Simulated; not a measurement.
**Ni: the effect of functional**

The system is Ni.

```
Ni
1.0
     0.00000    1.72591    1.72591
     1.72591    0.00000    1.72591
     1.72591    1.72591    0.00000
Ni
1
Direct
  0.00000 0.00000 0.00000
```

The cell isn't the ideal one: volume scaled by 0.98.

Alike in all runs:

```yaml
Program: an electronic-structure code
Task: single point
Potentials_or_basis: all-electron LAPW, scalar-relativistic
Cutoff: 325 eV (chosen from the basis error)
Basis_error_allowed: 0.001 eV/atom
k_mesh: 13 × 13 × 13
Occupations: fermi-dirac, width 0.05 eV
Spin: collinear spin, ferromagnetic start
Starting_moments: "[1.0] μB"
```

| functional | pressure (GPa) | moment (μB) |
| --- | --- | --- |
| LDA | -5.9 | 0.62 |
| PBEsol | 2.3 | 0.63 |
| r2SCAN | ? | ? |

Task: What does the run with functional r2SCAN give?

Result: Pressure 4.7 GPa; moment 0.69 μB.

Wall time of the runs: LDA single point, 8.2 s; PBEsol single point, 8.8 s; r2SCAN single point, 22 s. They ran on 2 threads of Arm Neoverse V1. Each time covers all that its run computed. The hosts were shared with other jobs. The program was a development build.
